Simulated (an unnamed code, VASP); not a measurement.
## CuO: VASP beside the unnamed code

```xyz
4
Lattice="2.8795 0.0000 0.0000 0.0391 2.8793 0.0000 0.0175 0.0172 5.1763" Properties=species:S:1:pos:R:3 pbc="T T T"
Cu    0.0195    1.4396    0.0000
Cu    1.4485    0.0086    2.5882
O     2.8881    0.0177    3.8817
O     0.0479    2.8788    1.2947
```

The cell comes from a database or a generator and needn't be the stable form of this composition.

Alike in both runs: task single point; functional PBE; k mesh 9 × 9 × 5; occupations fermi-dirac, width 0.05 eV; no spin polarisation.

|  | VASP | unnamed code |
| --- | --- | --- |
| version | VASP 6.6.1 | unnamed code |
| potentials or method | VASP PAW PBE potentials, release 64 (Cu, O) | unnamed-code PAW |
| plane-wave cutoff (eV) | 520 | 420 |
| valence electrons in the cell | 34 | 50 |

The unnamed code gave:

* gap on the k mesh at the Fermi level (eV): none
* pressure (GPa): 5.8
* largest component of the traceless stress (GPa): 1.24
* rms of the force components (eV/Å): 0.005

Q: What did VASP give for the same quantities?

A: gap on the k mesh at the Fermi level (eV): none; pressure (GPa): 6.6; largest component of the traceless stress (GPa): 0.90; rms of the force components (eV/Å): 0.005.

Atom by atom the forces differ by 0.001 eV/Å (rms over components). A gap of «none» marks a metal or a gap that the smearing closes. The two sets of potentials don't hold the same shells in valence.

Caveats: the run has no spin polarisation; semilocal functionals often make such compounds metallic where correlation or magnetic order opens a gap, which also shifts bond lengths; the pressure holds a Pulay correction of +0.7 GPa for the finite cutoff (unnamed code).

Time and hardware:

|  | VASP | unnamed code |
| --- | --- | --- |
| wall time | not given | 7.2 s |
| run on | 1 core | 2 threads |
| processor | Intel Xeon Platinum 8488C (Sapphire Rapids) | AMD EPYC 7R43 (Zen 3) |
| launch command | `mpirun -np 1 vasp_std > vasp.out` | `dft run input.yaml --threads 2 --pin off --max-ram 5120MiB --backend cpu --events-out ev --progress --plain --runs-dir out` |

Each time is that of a single run on a host shared with other jobs, which can slow it. A time includes anything else that the run computed. The unnamed code was a development build. These times show the scale of the cost.
